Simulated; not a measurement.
Defect calculation, host AlN

All numbers below come from an electronic-structure code, DFT PBE, scalar-relativistic, plane waves, PAW. Run with 420 eV cutoff, 2×2×2 k-mesh, shifted by half a step, Gaussian smearing of 0.01 eV, collinear spin in charge +1, -1 alone.

Host crystal, relaxed:

```cif
data_structure
_symmetry_space_group_name_H-M 'P 1'
_symmetry_Int_Tables_number 1
_cell_length_a 3.1135
_cell_length_b 3.1135
_cell_length_c 3.1135
_cell_angle_alpha 60.000
_cell_angle_beta 60.000
_cell_angle_gamma 60.000
_cell_volume 21.34
loop_
_atom_site_label
_atom_site_type_symbol
_atom_site_fract_x
_atom_site_fract_y
_atom_site_fract_z
_atom_site_occupancy
Al1 Al 0.00000 0.00000 0.00000 1
N1 N 0.75000 0.75000 0.75000 1
```

Supercell of 32 atoms, rows in host cell vectors: -1 3 -1; 3 -1 -1; -1 -1 -1. Atoms relax at the host's cell from a start displaced at random by 0.05 Å near the defect, so other minima may exist. The cell is small, so energies carry finite-size errors of tenths of an eV. The host's Kohn–Sham gap is 3.31 eV. Atoms are taken from and returned to the elements' standard states. Charged cells are corrected for image charges with the computed static dielectric tensor (mean 8.7) and aligned with the host's potential at far atoms (alignment terms reach 0.41 eV; the program doubts the alignment in some charges, where it is up to 0.41 eV). No band-filling term is added, and the Fermi level counts from the host's valence band top.

Starting moments were lost in some runs.

The defect is a foreign atom on an Al site at (0.000, 0.000, 0.000) of the host cell.

| charge | E_f at the valence band top (eV) | over the neutral state (eV) | moment (μB) | largest move (Å) | atoms near the site |
| --- | --- | --- | --- | --- | --- |
| +1 | 2.57 | 0.25 | 1.00 | 0.23 | 3 N at 1.67 Å, 1 N at 1.71 Å |
| 0 | 2.31 | 0.00 | 0.00 | 0.22 | 4 N at 1.69 Å |
| -1 | 6.82 | 4.51 | 0.50 | 0.22 | 4 N at 1.69 Å |

Among the charges computed the stable one is 0 at the valence band top and stays so across the gap. In charge +1, -1 the extra carrier would gain by moving to a band edge of the host, so it isn't bound in the gap. In charge +1, -1 the cell has partly filled bands: a level of the defect may be part filled, the carrier may sit in the host's bands, or levels may cross between the k points, so transitions that involve it are doubtful. Fractional moments come from partly filled bands of the small cell.

Which element is it? Judge by the nearest distance in charge 0 and covalent radii.
A. B
B. Nb
C. Bi
D. Na
E. Cu

A. The nearest neighbour is N at 1.69 Å, and the summed covalent radii with N are 1.55 Å for B, 2.19 Å for Bi, 2.03 Å for Cu, 2.37 Å for Na, 2.35 Å for Nb, so B fits best. Bonds can miss such sums by a tenth of an ångström or more.

This zinc-blende form isn't the usual stable structure of the compound.

Run times: 7 of the runs behind this took 0.82 to 54 s of wall time each (median 4 s), on 1 to 8 threads of AMD EPYC 9R45 (Zen 5) or Intel Xeon 6975P-C (Granite Rapids), where recorded. For example: PBE single point, 1.1 s on 4 threads; PBE relaxation (3 runs), 12 to 54 s each on 4 threads. Launch command of the longest: `dft run input.yaml --threads 4 --pin off --max-ram 10240MiB --backend cpu --events-out ev --progress --plain --runs-dir out`. This isn't a like-for-like benchmark. Some machines were shared with other jobs. The program was a development build.
